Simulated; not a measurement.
# VSe2 (P-3m1): further runs

The runs below take VSe2 through phonons, elastic constants, with PBEsol.

All numbers are computed with an electronic-structure code; they aren't measurements. Logs are shortened: lines on timing, memory, paths and dates and some standing lists are left out, and cuts for length are marked.

## 1. The crystal as given

The structure is trigonal, space group P-3m1 (No. 164). Conventional cell: a = 3.355 Å, b = 3.355 Å, c = 6.134 Å, α = 90.00°, β = 90.00°, γ = 120.00°. Se (site symmetry 3m) has 3 V at 2.47 Å as nearest neighbours. V (site symmetry -3m) has 6 Se at 2.47 Å as nearest neighbours.

## 2. Phonons, PBEsol, collinear spin, ferromagnetic start

The input, input.yaml:

```yaml
crystal:
  lattice:
    - [3.355, 0.0, 0.0]
    - [-1.6775, 2.9055152297, 0.0]
    - [0.0, 0.0, 6.134]
  atoms:
    - { symbol: Se, position: [0.6666666667, 0.3333333333, 0.75] }
    - { symbol: Se, position: [0.3333333333, 0.6666666667, 0.25] }
    - { symbol: V, position: [0.0, 0.0, 0.0], spin: 2.0 }
hamiltonian:
  xc: pbesol
  pseudopotentials: { kind: paw }
magnetization:
  spin_polarized: true
kpoints:
  mp_grid: { grid: [7, 7, 4] }
scf:
  occupations: { method: fermi_dirac, width: 0.05 }
phonons:
  method: dfpt
```

Potentials or basis: built-in PAW.

Command:

```sh
dft run input.yaml --threads 2 --pin off --max-ram 5632MiB --backend cpu --events-out ev --progress --plain --runs-dir out
```

What it wrote:

```text
Warning: RAYON_NUM_THREADS=2 ignored (pool sized by the plan → 2); use --threads N
Engine: dft, x86_64-unknown-linux-gnu
Pseudopotentials: kind: paw
Pseudopotential: Se, paw, valence charge 16, recommended cutoff 420 eV (normal), Se.paw
Pseudopotential: V, paw, valence charge 13, recommended cutoff 420 eV (normal), V.paw
Functional definition: PBEsol
  exchange = pbesol_x
  correlation = pbesol_c
Crystal: 3 atoms, lattice volume = 59.794 Å³
Basis set: ecut = 420 eV, 1185 PW (Γ), exchange–correlation on 48×48×90 points (8 copies of the dense FFT grid, shifted against one another)
Bands: 29, of which v1, the nominal top of the filled ones, is band 23 counted from 1 (22 counted from 0)
Symmetry: 12 space group operations
Space group: P-3m1 (ITA 164), of the structure as read, at distance tolerance 3.9e-5 Å
Magnetic group: BNS 164.85 (UNI 1315), of the structure as read, at distance tolerance 3.9e-5 Å
k-points: 28 of 196
Non-local potential: Se, projectors of the file, l = 0: 2, l = 1: 2, l = 2: 3, l = 3: 1
Non-local potential: V, projectors of the file, l = 0: 3, l = 1: 2, l = 2: 3, l = 3: 1
PAW form: soft (Blöchl's): semilocal exchange-correlation on the pseudo side does not see the compensation charge
PAW frozen core: Se, regenerated for the run's functional, and the local potential with it (the file was generated under x = pbe(κ = 0.804, μ = 0.2195149727645171), c = pbe(β = 0.06672455060314922))
PAW frozen core: V, regenerated for the run's functional, and the local potential with it (the file was generated under x = pbe(κ = 0.804, μ = 0.2195149727645171), c = pbe(β = 0.06672455060314922))
PAW one-centre angular grid: Se, 590 points (default); XC on 64 Gauss nodes
PAW one-centre angular grid: V, 590 points (default); XC on 64 Gauss nodes
Initial density: superposition of atomic densities (chi_scale 0.1, normalization cell, long waves kept (reshape's long-wave potential 0.07 eV rms))
Starting moments: Σ|m| = 2 μB on 1 of 3 sites
Initial wavefunctions: pseudopotential atomic-orbital guess
Functional: x = pbesol(κ = 0.804, μ = 0.12345679012345678), c = pbesol(β = 0.046)
SCF 1 converged in 13 iterations: F = -13735.864561 eV  dr2 = 1.43e-8
a single point of the input's cell can leave the moments in the input for a lower state (scf.lower_state_search): this run first made a single point of its cell. This run's own SCFs start from the density of the state that the single point found, with the moments in the input. The single point stayed on the moments in the input.
k-points: 60 of 196 (irreducible under 2 space group operations, time reversal used)
Initial density: read from a saved state, or passed on in memory by an earlier SCF of this step, an earlier step, the calling program or the single point that the run made first
Stability of the state it starts from, as read at its close in the collinear treatment: not read negative (Ritz values of 1 − χ₀K, real part plus size of imaginary part, from 0.88 to 0.99, by its mixing steps under the symmetry group of the SCF that read it); its run was given moments
Starting moments: Σ|m| = 2 μB on 1 of 3 sites; this step starts from the density that it was given
iter 1 solved again at ethr=9.58e-8 eV; its pass at ethr=3.10e-3 eV (dr2=4.31e-5 eV) is discarded
SCF iter   1: F=—  HF=-13735.864562 eV  |F-HF|=—  |Δ(HF+E_count)|=         —  Δρ=7.80e-7 (↑7.80e-7 ↓6.14e-7)  dr2=1.41e-9  dr2_m=6.52e-12  M=0.602 μB ∫|m|=0.780 μB  β_m=0.65  ethr=9.58e-8  ⟨swp⟩=3.0  Hψ=20850  notcnv=0
eigensolver tolerance schedule: the retry pair's looser diagonalisation over-reported the residual by 30560.01 of it (diagonalisation noise at 16.94 of the residual, at the tolerance the schedule requests for it); recorded, not acted on — ethr = c·dr2/N_el stays at c = 1.0e-1
preconditioner: auto → none  [metal: Δε(μ)=0.055 eV  Ē_g=8.657 eV  σ=0.050 eV  W_gap=0.27  n_scr=4 (ndim 8)  ℏωp=19.8 eV  f_vac=0.034  D(μ)=1.23/eV (n_scr^D=2)]
SCF iter   2: F=—  HF=-13735.864561 eV  |F-HF|=—  |Δ(HF+E_count)|=   6.75e-7  Δρ=9.12e-7 (↑9.12e-7 ↓3.15e-7)  dr2=6.79e-10  dr2_m=7.83e-11  M=0.602 μB ∫|m|=0.780 μB  β_m=0.37  ethr=3.13e-12  ⟨swp⟩=3.0  Hψ=8580  notcnv=0
SCF iter   3: F=—  HF=-13735.864561 eV  |F-HF|=—  |Δ(HF+E_count)|=  2.44e-10  Δρ=2.82e-7 (↑2.82e-7 ↓2.25e-7)  dr2=7.76e-11  dr2_m=2.15e-11  M=0.602 μB ∫|m|=0.780 μB  β_m=0.68  ethr=1.51e-12  ⟨swp⟩=2.0  Hψ=6227  notcnv=0
SCF iter   4: F=—  HF=-13735.864561 eV  |F-HF|=—  |Δ(HF+E_count)|=  9.09e-11  Δρ=1.42e-7 (↑1.42e-7 ↓1.23e-7)  dr2=2.05e-10  dr2_m=8.56e-13  M=0.602 μB ∫|m|=0.780 μB  β_m=0.55  ethr=1.00e-12  ⟨swp⟩=2.0  Hψ=4251  notcnv=0
SCF iter   5: F=—  HF=-13735.864561 eV  |F-HF|=—  |Δ(HF+E_count)|=  4.91e-11  Δρ=6.71e-8 (↑2.42e-8 ↓6.71e-8)  dr2=3.76e-12  dr2_m=6.00e-13  M=0.602 μB ∫|m|=0.780 μB  β_m=0.61  ethr=1.00e-12  ⟨swp⟩=2.0  Hψ=4011  notcnv=0
SCF iter   6: F=-13735.864561 eV  HF=-13735.864561 eV  |F-HF|=1.82e-12  |Δ(HF+E_count)|=  5.46e-12  Δρ=1.69e-8 (↑1.69e-8 ↓1.14e-8)  dr2=1.02e-13  dr2_m=7.92e-14  M=0.602 μB ∫|m|=0.780 μB  ethr=1.00e-12  ⟨swp⟩=3.6  Hψ=13104  notcnv=0
SCF 2 converged in 6 iterations: F = -13735.864561 eV  dr2 = 1.02e-13
DFPT response loops at Γ: preconditioner auto → Kerker (q_TF=auto, 2.602 Å⁻¹) (partly filled bands, converged f_vac=0.034); β = 1.00, the filter's whole step (`scf.mixing.beta` (0.30) is not read by the response loops under this deck's `scf.mixing.preconditioner`; to damp them name `kerker` or `kerker_dos`, under which they read `scf.mixing.beta`, and type it under 1.00, their step now; both keys bind the ground state too); Broyden in place of MSR1
SCF converged after 6 iterations
Magnetization: 0.6018 μB (22.8009 up, 22.1991 down)
Absolute magnetization: 0.7767 μB (∫|ρ↑−ρ↓|, with the PAW one-centre terms)
Spin contamination: 0.0173 ħ² per cell (⟨S²⟩ above its minimum at these occupations)
Per-site moments (μB) at R_I (Å): [(-0.029127415899701543, 1.0191029837293273), (-0.029127415899701848, 1.0191029837293273), (0.5727270012017637, 1.0191029837293273)]
Free energy (F): -13735.864561 eV
Harris-Foulkes:  -13735.864561 eV  (|F-HF|=1.82e-12)
Internal energy: -13735.853792 eV  (E = F + TS)
E sigma→0 (E₀):  -13735.859177 eV
Entropy (-TS):   -0.010770 eV (-3.590 meV/atom)
Fermi energy:    10.700252 eV
--- Per-component energies (eV) ---
  E_band       = -922.006303
  E_kinetic    = 573.202711
  E_local      = -6060.150146  (includes V_loc(G=0)·N_el)
  E_nonlocal   = -1229.063577
  E_hartree    = 2958.603810
  E_xc         = -336.536087
  E_vxc        = -361.547587  (∫ρ·V_xc dr)
  E_paw        = -4822.031550  (= ΣΔE_a)
  E_vpaw       = 238.345513  (= ΣTr[D̂ρ^β])
  E_aug_tail   = -0.000854  (compensation charges beyond the density's cutoff)
  E_ewald      = -4822.044678
  E_core_change = 2.166580  (= ΣΔE_core)
  E_smearing   = -0.010770  (= −TS)
  E_closure    = 0.000000  (closes the sum)
  Σ components = -13735.864561   (vs F -13735.864561, Δ=0.00e0)
--- Band table (eV; the first three rows and the last of 120) ---
  k-point 0 ↑: bands = ["-54.0344", "-37.0123", "-37.0123", "-37.0117", "-37.0117", "-36.9799", "-36.9799", "-36.9795", "-36.9795", "-36.9650", "-36.9643", "-27.9907", "-27.9907", "-27.9289", "-3.9619", "-2.5193", "4.6351", "8.1289", "8.1289", "10.2707", "10.2707", "10.2891", "10.3688", "11.5363", "11.5363", "13.8860", "13.8860", "16.7819", "16.8723"]
  k-point 1 ↑: bands = ["-54.0344", "-37.0123", "-37.0123", "-37.0117", "-37.0117", "-36.9799", "-36.9799", "-36.9796", "-36.9796", "-36.9649", "-36.9644", "-27.9907", "-27.9907", "-27.9290", "-3.8343", "-2.7341", "5.1803", "8.1425", "8.1425", "8.8754", "10.2673", "10.2673", "10.9238", "11.4515", "11.4515", "14.0099", "14.0099", "16.9940", "17.7957"]
  k-point 2 ↑: bands = ["-54.0344", "-37.0123", "-37.0123", "-37.0117", "-37.0117", "-36.9798", "-36.9798", "-36.9797", "-36.9797", "-36.9647", "-36.9646", "-27.9907", "-27.9907", "-27.9290", "-3.6371", "-3.0134", "6.0967", "7.5911", "8.1564", "8.1564", "10.2639", "10.2639", "11.0371", "11.3722", "11.3722", "14.1301", "14.1301", "17.1913", "18.7230"]
  k-point 59 ↓: bands = ["-53.4170", "-37.0203", "-37.0196", "-37.0179", "-37.0177", "-36.9862", "-36.9856", "-36.9849", "-36.9846", "-36.9669", "-36.9666", "-27.4691", "-27.4236", "-27.2832", "-2.3482", "-2.0073", "5.7684", "6.1893", "7.3866", "7.8334", "8.2995", "8.6364", "11.2100", "11.6178", "12.0982", "13.1767", "14.1857", "16.8795", "18.7431"]
--- Phonons (Γ-DFPT): 4 representative perturbations + reference, on 60 of 196 k-points (Σ response iterations 13) ---
  k mesh reduced under 2 symmetry operations, with k and −k counted as one. Each operation leaves every solved perturbation unchanged. A smaller set is not used because it would not reduce the number of displacements times k-points to solve
  ASR residual: 3.930e-4 → 0.000e0 eV/Å²; symmetrization residual: 1.997e-5 eV/Å²
  ASR residual per site (eV/Å²): 2.61e-5 2.61e-5 3.93e-4
  Γ frequencies (cm⁻¹): 0.00 0.00 0.00 146.58 146.58 206.79 206.79 213.23 330.42
  non-analytic LO–TO correction: not included (Born effective charges unavailable; polar crystals: no LO–TO splitting at Γ)
```

Run time: 34 s. Hardware: 2 threads of AMD EPYC 7R13 (Zen 3), shared host; peak memory 0.94 GiB.

What came out:

```
Free energy                   : -13735.8646 eV
Band gap on the k mesh        : none (metal or under the smearing width)
Net moment                    : 0.60 μB per cell
Absolute moment               : 0.78 μB per cell
Site moments                  : Se -0.03; V +0.57 μB
Highest phonon frequency at Γ : 330 cm⁻¹
```

Phonon frequencies in cm⁻¹ (negative: imaginary):
| q point | frequencies |
| --- | --- |
| (0.000, 0.000, 0.000) | 0 0 0 147 147 207 207 213 330 |

Caveat: this functional lacks dispersion, which binds the layers, so the pressure and a relaxed spacing across them are unreliable; the PAW data sets come from PBE, with cores solved anew for the run's functional, which leaves a small shift of forces and pressure. With open d or f shells a metallic result of PBEsol can be an artefact of self-interaction; +U or a hybrid may open a gap.

## 3. Elastic constants, PBEsol, collinear spin, ferromagnetic start

Edit input.yaml of step 2 so:

```diff
@@ -18,3 +18,7 @@
   occupations: { method: fermi_dirac, width: 0.05 }
-phonons:
-  method: dfpt
+output:
+  forces: true
+  stress: true
+elastic:
+  mode: relaxed_ion
+  stencil: two_point
```

Potentials or basis: built-in PAW.

Command:

```sh
dft run input.yaml --threads 2 --pin off --max-ram 5632MiB --backend cpu --events-out ev --progress --plain --runs-dir out
```

What it wrote:

```text
Warning: RAYON_NUM_THREADS=2 ignored (pool sized by the plan → 2); use --threads N
[... 7 set-up lines as earlier in the session ...]
Crystal: 3 atoms, lattice volume = 59.794 Å³
Basis set: ecut = 420 eV, 1185 PW (Γ), exchange–correlation on 48×48×90 points (8 copies of the dense FFT grid, shifted against one another)
Bands: 29, of which v1, the nominal top of the filled ones, is band 23 counted from 1 (22 counted from 0)
[... 2 set-up lines as earlier in the session ...]
Magnetic group: BNS 164.85 (UNI 1315), of the structure as read, at distance tolerance 3.9e-5 Å
[... 497 lines left out ...]
         0.000     -0.000     -0.000      0.000     13.768     -3.930
        -0.000      0.000     -0.000     -0.000     -3.930     53.958
  reference stress σ⁰ (GPa):      3.338      3.338      0.354     -0.000      0.000      0.000
  C* (energy form; C + prestress term) asymmetry max|C*_kj − C*_jk| = 1.109e-3 GPa — a small one proves nothing (zero by symmetry where the batch's group is 432, −43m or m−3m); a large one is finite-difference/SCF noise where every solve meets its electron count
  moduli (Voigt/Reuss/Hill, GPa): K = 36.25/20.37/28.31   G = 31.71/18.99/25.35   E = 58.57   ν = 0.155
  mechanically stable: yes (min eigenvalue of sym C = 13.39 GPa)
  strain η (Voigt 11):  stress-route row diagonal C_11 = 120.01 GPa, energy-path curvature d²(F+E_count+ΔE)/dδ²/Ω₀ = 119.76 GPa
         δ    σ_11 (GPa)             F (eV)   n_scf  n_hpsi   n_pw
    -2.000e-3       3.0963      -13735.8684319       2   26851   1188   relax 4 steps, max|allowed force component| 7.91e-6 eV/Å
     2.000e-3       3.5764      -13735.8634458       2   26854   1196   relax 3 steps, max|allowed force component| 8.02e-7 eV/Å
  strain η (Voigt 33):  stress-route row diagonal C_33 = 22.82 GPa, energy-path curvature d²(F+E_count+ΔE)/dδ²/Ω₀ = 22.58 GPa
         δ    σ_33 (GPa)             F (eV)   n_scf  n_hpsi   n_pw
    -2.000e-3       0.3075      -13735.8662871       2   12540   1196   relax 3 steps, max|allowed force component| 2.91e-7 eV/Å
     2.000e-3       0.3988      -13735.8657527       2   12536   1196   relax 3 steps, max|allowed force component| 5.79e-7 eV/Å
  strain η (Voigt 23):  stress-route row diagonal C_44 = 13.77 GPa, energy-path curvature d²(F+E_count+ΔE)/dδ²/Ω₀ = 12.56 GPa
         δ    σ_23 (GPa)             F (eV)   n_scf  n_hpsi   n_pw
    -2.000e-3      -0.0278      -13735.8660208       2   26900   1188   relax 3 steps, max|allowed force component| 3.11e-5 eV/Å
     2.000e-3       0.0273      -13735.8660207       2   26870   1188   relax 3 steps, max|allowed force component| 5.45e-7 eV/Å
```

elastic.tsv:

```text
# convention: tension-positive GPa; Voigt order 11 22 33 23 13 12; engineering shear strains; stresses and constants hold the Pulay correction, whose part of sigma0, of c and of each member's stress the lines and columns named pulay_correction_..._gpa give (of c_energy it is that of c and, on the columns of strains 1 to 3, that of sigma0; of a layer's constants it is that of c in the plane, times a tenth of its plane spacing in ang); where a line pulay_correction_withheld stands none holds it
[... 16 lines left out ...]
6	-1.0142593162e-29	3.0819894072e-29	-2.9567809772e-30	-2.2169353127e-31	-3.9295429314e0	5.3957748092e1	4.6322223661e-17	4.6322223661e-17	4.6322223661e-17	-2.2169353127e-31	-3.9295429314e0	5.3957748092e1	7.4175113426e-37	-6.7431921295e-38	1.6432752009e-32	9.3811091265e-35	-6.5648728709e-5	-2.2832579741e-2
```

Run time: 83 s. Hardware: 2 threads of AMD EPYC 7R13 (Zen 3), shared host; peak memory 0.58 GiB.

Results:

* Free energy: -13735.8660 eV
* Pressure: -2.3 GPa
* Band gap on the k mesh: none (metal or under the smearing width)
* Net moment: 0.60 μB per cell
* Absolute moment: 0.78 μB per cell
* Site moments: Se -0.03; V +0.57 μB
* Voigt bulk modulus: 36 GPa

Levels at points of the mesh, in eV from the Fermi level:
Spin up:
| k point | band 20 | band 21 | band 22 | band 23 | band 24 | band 25 | band 26 | band 27 |
| --- | --- | --- | --- | --- | --- | --- | --- | --- |
| (0.00, 0.00, 0.00) | -0.43 | -0.42 | -0.42 | -0.33 | 0.85 | 0.85 | 3.15 | 3.15 |
| (0.00, 0.00, -0.50) | -2.50 | -0.42 | -0.42 | 0.32 | 0.68 | 0.68 | 3.40 | 3.40 |
Spin down:
```tsv
k point	band 19	band 20	band 21	band 22	band 23	band 24	band 25	band 26
(0.00, 0.00, 0.00)	-2.32	-0.34	0.12	0.19	0.19	0.81	0.81	3.29
(0.00, 0.00, -0.50)	-2.29	-2.29	0.18	0.18	0.64	0.64	0.86	3.54
```

Elastic tensor in Voigt notation (GPa, in the Cartesian axes of the cell as first typed):
```
120  12   8  -4   0   0
 12 120   8   4   0   0
 11  11  23   0   0   0
 -4   4   0  14   0   0
  0   0   0   0  14  -4
  0   0   0   0  -4  54
```

Caveat: elastic constants of metals need much finer meshes, so these are rough; this functional lacks dispersion, which binds the layers, so the pressure and a relaxed spacing across them are unreliable; the PAW data sets come from PBE, with cores solved anew for the run's functional, which leaves a small shift of forces and pressure. With open d or f shells a metallic result of PBEsol can be an artefact of self-interaction; +U or a hybrid may open a gap.
